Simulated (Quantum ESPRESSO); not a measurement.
# MgS (F-43m) in Quantum ESPRESSO: a series of runs

Aim: see how the results for MgS move with the level of theory and the settings. Levels: PBE, PBE0-EpsX. Tasks: dielectric tensor, single point.

Program: Quantum ESPRESSO 7.5. These are calculated values, not measurements. Logs are shortened: lines on timing, memory, paths and dates and some standing lists are left out, and cuts for length are marked.

## 1. The crystal as given

The structure is cubic, space group F-43m (No. 216). The conventional cell has a = 5.666 Å, b = 5.666 Å, c = 5.666 Å, α = 90.00°, β = 90.00°, γ = 90.00°. S (site symmetry -43m) is surrounded by 4 Mg at 2.45 Å. Mg (site symmetry -43m) is surrounded by 4 S at 2.45 Å.

The cell comes from a database or a generator and needn't be the stable form of this composition.

## 2. Dielectric tensor, PBE

Contents of pw.in:

```
&CONTROL
  calculation = 'scf'
  prefix = 'pwscf'
  outdir = './tmp'
  pseudo_dir = './pseudo'
  tprnfor = .true.
  tstress = .true.
  disk_io = 'low'
/
&SYSTEM
  ibrav = 0
  nat = 2
  ntyp = 2
  ecutwfc = 36
  ecutrho = 216
  nbnd = 14
  occupations = 'smearing'
  smearing = 'fd'
  degauss = 0.00367493
/
&ELECTRONS
  conv_thr = 4d-10
  electron_maxstep = 120
  mixing_beta = 0.5
  mixing_ndim = 2
  diagonalization = 'rmm-davidson'
/
ATOMIC_SPECIES
S     32.0600 S.GGA_PBE-JTH.UPF
Mg    24.3050 Mg.GGA_PBE-JTH.UPF
CELL_PARAMETERS bohr
   0.0000000000    5.3538209666    5.3538209666
   5.3538209666    0.0000000000    5.3538209666
   5.3538209666    5.3538209666    0.0000000000
ATOMIC_POSITIONS bohr
S      2.6769104833    2.6769104833    2.6769104833
Mg     0.0000000000    0.0000000000    0.0000000000
K_POINTS automatic
8 8 8 1 1 1
```

Contents of relax.in:

```
&CONTROL
  calculation = 'vc-relax'
  prefix = 'pwscf'
  outdir = './tmp'
  pseudo_dir = './pseudo'
  tprnfor = .true.
  tstress = .true.
  disk_io = 'low'
  nstep = 40
  forc_conv_thr = 0.0001
  etot_conv_thr = 1d-06
/
&SYSTEM
  ibrav = 0
  nat = 2
  ntyp = 2
  ecutwfc = 36
  ecutrho = 216
  nbnd = 14
  occupations = 'smearing'
  smearing = 'fd'
  degauss = 0.00367493
/
&ELECTRONS
  conv_thr = 4d-10
  electron_maxstep = 120
  mixing_beta = 0.5
  mixing_ndim = 2
  diagonalization = 'rmm-davidson'
/
&IONS
  ion_dynamics = 'bfgs'
/
&CELL
  cell_dynamics = 'bfgs'
  press = 0
  press_conv_thr = 0.2
/
ATOMIC_SPECIES
S     32.0600 S.GGA_PBE-JTH.UPF
Mg    24.3050 Mg.GGA_PBE-JTH.UPF
CELL_PARAMETERS bohr
   0.0000000000    5.3538209666    5.3538209666
   5.3538209666    0.0000000000    5.3538209666
   5.3538209666    5.3538209666    0.0000000000
ATOMIC_POSITIONS bohr
S      2.6769104833    2.6769104833    2.6769104833
Mg     0.0000000000    0.0000000000    0.0000000000
K_POINTS automatic
8 8 8 1 1 1
```

Contents of scf2.in:

```
&CONTROL
  calculation = 'scf'
  prefix = 'pwscf'
  outdir = './tmp'
  pseudo_dir = './pseudo'
  tprnfor = .true.
  tstress = .true.
  disk_io = 'low'
/
&SYSTEM
  ibrav = 0
  nat = 2
  ntyp = 2
  ecutwfc = 36
  ecutrho = 216
  nbnd = 14
  occupations = 'fixed'
/
&ELECTRONS
  conv_thr = 1d-13
  electron_maxstep = 120
  mixing_beta = 0.5
  mixing_ndim = 2
  diagonalization = 'rmm-davidson'
  startingpot = 'file'
  startingwfc = 'file'
/
ATOMIC_SPECIES
S     32.0600 S.GGA_PBE-JTH.UPF
Mg    24.3050 Mg.GGA_PBE-JTH.UPF
CELL_PARAMETERS bohr
   0.0000000000    5.3862944988    5.3862944988
   5.3862944988    0.0000000000    5.3862944988
   5.3862944988    5.3862944988    0.0000000000
ATOMIC_POSITIONS bohr
S      2.6931472494    2.6931472494    2.6931472494
Mg     0.0000000000    0.0000000000    0.0000000000
K_POINTS automatic
8 8 8 1 1 1
```

Contents of ph.in:

```
dielectric of MgS
&INPUTPH
  prefix = 'pwscf'
  outdir = './tmp'
  tr2_ph = 1d-16
  fildyn = 'dyn'
  niter_ph = 60
  alpha_mix(1) = 0.7
  epsil = .true.
  trans = .false.
  zeu = .true.
/
0.0000000000 0.0000000000 0.0000000000
```

Potentials or basis: JTH 2.0 PBE.

The run is started by

```
$ OMP_NUM_THREADS=1 pw.x -in pw.in > pw.out
$ OMP_NUM_THREADS=1 pw.x -in relax.in > relax.out
$ OMP_NUM_THREADS=1 pw.x -in scf2.in > scf2.out
$ OMP_NUM_THREADS=1 ph.x -in ph.in > ph.out
```

pw.out:

```text
This program is part of the open-source Quantum ESPRESSO suite
     for quantum simulation of materials; please cite
         "P. Giannozzi et al., J. Phys.:Condens. Matter 21 395502 (2009);
         "P. Giannozzi et al., J. Phys.:Condens. Matter 29 465901 (2017);
         "P. Giannozzi et al., J. Chem. Phys. 152 154105 (2020);
     in publications or presentations arising from this work. More details at

     file S.GGA_PBE-JTH.UPF: wavefunction(s)  3S 0S 3P 0P renormalized
     file Mg.GGA_PBE-JTH.UPF: wavefunction(s)  3P renormalized
     Message from routine setup:
     using ibrav=0 with symmetry is DISCOURAGED, use correct ibrav instead

     G-vector sticks info
     --------------------
     sticks:   dense  smooth     PW     G-vecs:    dense   smooth      PW
     Sum         847     571    187                16457     8873    1687

     Using Slab Decomposition

     bravais-lattice index     =            0
     lattice parameter (alat)  =       7.5714  a.u.
     unit-cell volume          =     306.9174 (a.u.)^3
     number of atoms/cell      =            2
     number of atomic types    =            2
     number of electrons       =        16.00
     number of Kohn-Sham states=           14
     kinetic-energy cutoff     =      36.0000  Ry
     charge density cutoff     =     216.0000  Ry
     scf convergence threshold =      4.0E-10
     mixing beta               =       0.5000
     number of iterations used =            2  plain     mixing
     Exchange-correlation= SLA PW PBX PBC
                           (   1   4   3   4   0   0   0)

     celldm(1)=   7.571446  celldm(2)=   0.000000  celldm(3)=   0.000000
     celldm(4)=   0.000000  celldm(5)=   0.000000  celldm(6)=   0.000000

     crystal axes: (cart. coord. in units of alat)
               a(1) = (   0.000000   0.707107   0.707107 )
               a(2) = (   0.707107   0.000000   0.707107 )
               a(3) = (   0.707107   0.707107   0.000000 )

     reciprocal axes: (cart. coord. in units 2 pi/alat)
               b(1) = ( -0.707107  0.707107  0.707107 )
               b(2) = (  0.707107 -0.707107  0.707107 )
               b(3) = (  0.707107  0.707107 -0.707107 )

     PseudoPot. # 1 for S  read from file:
     S.GGA_PBE-JTH.UPF
     Pseudo is Projector augmented-wave + core cor, Zval =  6.0
     Generated using ATOMPAW code
     Shape of augmentation charge: SINC**2
     Using radial grid of  999 points,  4 beta functions with:
                l(1) =   0
                l(2) =   0
                l(3) =   1
                l(4) =   1
     Q(r) pseudized with 0 coefficients

     PseudoPot. # 2 for Mg read from file:
     Mg.GGA_PBE-JTH.UPF
     Pseudo is Projector augmented-wave + core cor, Zval = 10.0
     Generated using ATOMPAW code
     Shape of augmentation charge: SINC**2
     Using radial grid of  976 points,  4 beta functions with:
                l(1) =   0
                l(2) =   0
                l(3) =   1
                l(4) =   1
     Q(r) pseudized with 0 coefficients

     atomic species   valence    mass     pseudopotential
     S                 6.00    32.06000     S ( 1.00)
     Mg               10.00    24.30500     Mg( 1.00)

     24 Sym. Ops. (no inversion) found

   Cartesian axes

     site n.     atom                  positions (alat units)
         1        S      tau(   1) = (   0.3535534   0.3535534   0.3535534  )
         2        Mg     tau(   2) = (   0.0000000   0.0000000   0.0000000  )

     number of k points=    60  Fermi-Dirac smearing, width (Ry)=  0.0037
                       cart. coord. in units 2pi/alat
        k(    1) = (   0.0441942   0.0441942   0.0441942), wk =   0.0078125
        k(    2) = (   0.1325825   0.1325825  -0.0441942), wk =   0.0234375
        k(    3) = (   0.2209709   0.2209709  -0.1325825), wk =   0.0234375
        k(    4) = (   0.3093592   0.3093592  -0.2209709), wk =   0.0234375
        k(    5) = (  -0.3093592  -0.3093592   0.3977476), wk =   0.0234375
        k(    6) = (  -0.2209709  -0.2209709   0.3093592), wk =   0.0234375
[... 52 lines left out ...]
        k(   59) = (   0.3093592   0.3093592   0.3093592), wk =   0.0078125
        k(   60) = (  -0.3093592  -0.3093592   0.9280777), wk =   0.0234375

     Dense  grid:    16457 G-vectors     FFT dimensions: (  36,  36,  36)

     Smooth grid:     8873 G-vectors     FFT dimensions: (  30,  30,  30)

     Check: negative core charge=   -0.000007

     Initial potential from superposition of free atoms

     starting charge      15.9990, renormalised to      16.0000

     negative rho (up, down):  5.251E-02 0.000E+00
     Starting wfcs are   16 randomized atomic wfcs

     Self-consistent Calculation

     iteration #  1     ecut=    36.00 Ry     beta= 0.50
     Davidson diagonalization with overlap
     ethr =  1.00E-02,  avg # of iterations =  5.8

     Threshold (ethr) on eigenvalues was too large:
     Diagonalizing with lowered threshold

     Davidson diagonalization with overlap
     ethr =  8.13E-04,  avg # of iterations =  1.1

     negative rho (up, down):  5.794E-02 0.000E+00

     total energy              =    -207.87518285 Ry
     estimated scf accuracy    <       0.12841073 Ry

     iteration #  2     ecut=    36.00 Ry     beta= 0.50
     Davidson diagonalization with overlap
     ethr =  8.03E-04,  avg # of iterations =  2.0

     negative rho (up, down):  5.947E-02 0.000E+00

     total energy              =    -207.90134563 Ry
     estimated scf accuracy    <       0.00597673 Ry

     iteration #  3     ecut=    36.00 Ry     beta= 0.50
     RMM-DIIS diagonalization
     ethr =  3.74E-05,  avg # of iterations =  2.7

     negative rho (up, down):  6.107E-02 0.000E+00

     total energy              =    -207.90183989 Ry
     estimated scf accuracy    <       0.00141237 Ry

     iteration #  4     ecut=    36.00 Ry     beta= 0.50
     RMM-DIIS diagonalization
     ethr =  8.83E-06,  avg # of iterations =  2.8

     negative rho (up, down):  6.079E-02 0.000E+00

     total energy              =    -207.90191784 Ry
     estimated scf accuracy    <       0.00003648 Ry

     iteration #  5     ecut=    36.00 Ry     beta= 0.50
     Davidson diagonalization with overlap
     ethr =  2.28E-07,  avg # of iterations =  6.1

     negative rho (up, down):  6.065E-02 0.000E+00

     total energy              =    -207.90193281 Ry
     estimated scf accuracy    <       0.00000183 Ry

     iteration #  6     ecut=    36.00 Ry     beta= 0.50
     RMM-DIIS diagonalization
     ethr =  1.14E-08,  avg # of iterations =  2.6

     negative rho (up, down):  6.046E-02 0.000E+00

     total energy              =    -207.90193336 Ry
     estimated scf accuracy    <       0.00000035 Ry

     iteration #  7     ecut=    36.00 Ry     beta= 0.50
     RMM-DIIS diagonalization
     ethr =  2.18E-09,  avg # of iterations =  2.8
[... 12 lines left out ...]
     total energy              =    -207.90193344 Ry
     estimated scf accuracy    <          4.8E-09 Ry

     iteration #  9     ecut=    36.00 Ry     beta= 0.50
     RMM-DIIS diagonalization
     ethr =  2.99E-11,  avg # of iterations =  3.2

     negative rho (up, down):  6.046E-02 0.000E+00

     total energy              =    -207.90193344 Ry
     estimated scf accuracy    <          6.7E-10 Ry

     iteration # 10     ecut=    36.00 Ry     beta= 0.50
     Davidson diagonalization with overlap
     ethr =  4.19E-12,  avg # of iterations =  2.6

     negative rho (up, down):  6.046E-02 0.000E+00

     End of self-consistent calculation

          k = 0.0442 0.0442 0.0442 (  1115 PWs)   bands (ev):

   -70.2387 -36.9891 -36.9891 -36.9889  -7.7073   3.3307   3.5152   3.5152
     7.1675  11.4080  11.5196  11.5196  14.1371  14.1371

          k = 0.1326 0.1326-0.0442 (  1127 PWs)   bands (ev):

   -70.2387 -36.9899 -36.9893 -36.9891  -7.5938   2.6041   3.3368   3.4954
     7.9276  11.1541  11.7005  11.7710  13.3538  14.0692

          k = 0.2210 0.2210-0.1326 (  1116 PWs)   bands (ev):

   -70.2387 -36.9903 -36.9895 -36.9894  -7.3568   1.5065   3.1732   3.3827
     8.6998  11.2436  11.6040  11.6514  13.5566  14.6469

          k = 0.3094 0.3094-0.2210 (  1124 PWs)   bands (ev):

   -70.2386 -36.9916 -36.9896 -36.9895  -7.1194   0.6886   3.0830   3.2520
     8.8177  11.0139  11.3150  12.0782  14.9821  15.7931
[... 103 lines left out ...]
   -70.2386 -36.9916 -36.9902 -36.9896  -6.9366   0.8085   2.1362   2.9360
     9.3453  10.3307  12.2608  12.3757  14.9144  15.7643

          k = 0.2210-0.3094 0.3977 (  1120 PWs)   bands (ev):

   -70.2386 -36.9917 -36.9896 -36.9896  -7.0475   0.5932   2.8918   3.1486
     9.0629  10.5254  11.4941  12.3180  15.2433  16.4263

          k =-0.6629 0.0442 0.0442 (  1124 PWs)   bands (ev):

   -70.2386 -36.9919 -36.9902 -36.9900  -6.8399   0.7715   2.4330   2.5295
     7.5280   9.2928  14.3747  15.3435  15.5834  17.2108

          k =-0.5745 0.1326-0.0442 (  1113 PWs)   bands (ev):

   -70.2386 -36.9914 -36.9900 -36.9899  -6.9070   0.9425   2.3309   2.5813
     8.0771   9.7604  12.9071  14.2948  15.1173  17.3621

          k =-0.4861 0.2210-0.1326 (  1118 PWs)   bands (ev):

   -70.2386 -36.9914 -36.9900 -36.9897  -6.9935   0.9139   2.3786   2.8654
     9.0240  10.4697  11.6406  12.6715  14.9045  17.1080

          k =-0.4861 0.0442 0.0442 (  1117 PWs)   bands (ev):

   -70.2386 -36.9912 -36.9898 -36.9898  -7.0502   1.1601   2.6542   2.7138
     8.1695   9.6379  12.7234  13.9215  14.3001  16.3057

          k =-0.3977 0.1326-0.0442 (  1114 PWs)   bands (ev):

   -70.2386 -36.9907 -36.9897 -36.9896  -7.1870   1.3914   2.7214   2.9649
     8.9013  10.2161  11.4474  12.9940  13.7221  15.9635

          k =-0.3094 0.0442 0.0442 (  1116 PWs)   bands (ev):

   -70.2387 -36.9901 -36.9895 -36.9894  -7.3886   1.9721   3.0732   3.0739
     8.7245  10.2979  11.7385  12.5939  12.8569  15.0645

          k = 0.1326 0.1326 0.1326 (  1122 PWs)   bands (ev):

   -70.2387 -36.9898 -36.9893 -36.9893  -7.5416   2.2680   3.4207   3.4207
     8.1282  11.2107  11.7342  11.7342  13.7032  13.7032

          k = 0.2210 0.2210 0.0442 (  1118 PWs)   bands (ev):

   -70.2387 -36.9902 -36.9896 -36.9893  -7.3961   1.7960   2.9683   3.4289
     8.8456  10.9701  11.5215  11.9266  12.9066  14.8435
[... 118 lines left out ...]
   -70.2386 -36.9915 -36.9902 -36.9898  -6.9142   0.8624   2.0330   2.8820
     8.9080  10.6423  12.2848  12.6091  14.9782  15.8508

          k = 0.3094 0.3094 0.3094 (  1119 PWs)   bands (ev):

   -70.2386 -36.9918 -36.9894 -36.9894  -7.0805   0.5078   3.2172   3.2172
     8.6509  11.1906  11.1906  12.0614  16.0403  16.1578

          k =-0.3094-0.3094 0.9281 (  1118 PWs)   bands (ev):

   -70.2386 -36.9917 -36.9897 -36.9896  -7.0121   0.5506   2.7673   3.1307
     9.1673  10.3874  11.5147  12.4828  15.7946  16.0305

     the Fermi energy is     5.4026 ev

!    total energy              =    -207.90193344 Ry
     total all-electron energy =      -207.901933 Ry
     estimated scf accuracy    <          3.5E-11 Ry
     smearing contrib. (-TS)   =      -0.00000000 Ry
     internal energy E=F+TS    =    -207.90193344 Ry

     The total energy is F=E-TS. E is the sum of the following terms:
     one-electron contribution =    -116.42463070 Ry
     hartree contribution      =      37.90717226 Ry
     xc contribution           =     -19.48690988 Ry
     ewald contribution        =     -67.22054802 Ry
     one-center paw contrib.   =     -42.67701710 Ry

     convergence has been achieved in  10 iterations

     negative rho (up, down):  6.046E-02 0.000E+00

     Forces acting on atoms (cartesian axes, Ry/au):

     atom    1 type  1   force =     0.00000000    0.00000000    0.00000000
     atom    2 type  2   force =    -0.00000000   -0.00000000   -0.00000000

     Total force =     0.000000     Total SCF correction =     0.000000

     Computing stress (Cartesian axis) and pressure

     negative rho (up, down):  6.046E-02 0.000E+00
          total   stress  (Ry/bohr**3)                   (kbar)     P=       11.49
   0.00007812   0.00000000   0.00000000           11.49        0.00        0.00
   0.00000000   0.00007812   0.00000000            0.00       11.49        0.00
   0.00000000   0.00000000   0.00007812            0.00        0.00       11.49

=------------------------------------------------------------------------------=
   JOB DONE.
=------------------------------------------------------------------------------=
```

It took 3.2 min on 1 thread of Arm Neoverse V2, shared host; peak memory 0.07 GiB.

Results:

```yaml
Free_energy: -2828.6550 eV
Relaxed_volume: 23.16 Å³/atom
Relaxed_cell: a = 4.031 Å, b = 4.031 Å, c = 4.031 Å, α = 60.00°, β = 60.00°, γ = 60.00°
Space_group_after_relaxing_to_0.05_Å: F-43m (No. 216)
Pressure_after_relaxing: 0.0 GPa
Electronic_dielectric_tensor_diagonal: 4.03
Born_charges_mean_of_the_diagonal: S -1.88; Mg +1.90 e
```

Step by step:
```tsv
step	energy change (eV)	largest force (eV/Å)	pressure (GPa)	volume (Å³)
1	0.0000	0.0000	1.15	45.48
2	-0.0016	0.0000	0.77	45.75
3	-0.0026	0.0000	0.36	46.04
4	-0.0029	0.0000	0.01	46.31
5	-0.0029	0.0000	0.00	46.31
```

Final structure:
```cif
data_structure
_symmetry_space_group_name_H-M 'P 1'
_symmetry_Int_Tables_number 1
_cell_length_a 4.0309
_cell_length_b 4.0309
_cell_length_c 4.0309
_cell_angle_alpha 60.000
_cell_angle_beta 60.000
_cell_angle_gamma 60.000
_cell_volume 46.31
loop_
_atom_site_label
_atom_site_type_symbol
_atom_site_fract_x
_atom_site_fract_y
_atom_site_fract_z
_atom_site_occupancy
S1 S 0.25000 0.25000 0.25000 1
Mg1 Mg 0.00000 0.00000 0.00000 1
```

Electronic dielectric tensor:
```
4.03 0.00 0.00
0.00 4.03 0.00
0.00 0.00 4.03
```

Born effective charge tensors (e):
atom 1, S
```
-1.88  0.00  0.00
 0.00 -1.88  0.00
 0.00  0.00 -1.88
```
atom 2, Mg
```
1.90 0.00 0.00
0.00 1.90 0.00
0.00 0.00 1.90
```

Caveat: the cutoff is low for these files, which shifts pressure and relaxed volume.

[end of part 1 of 2]
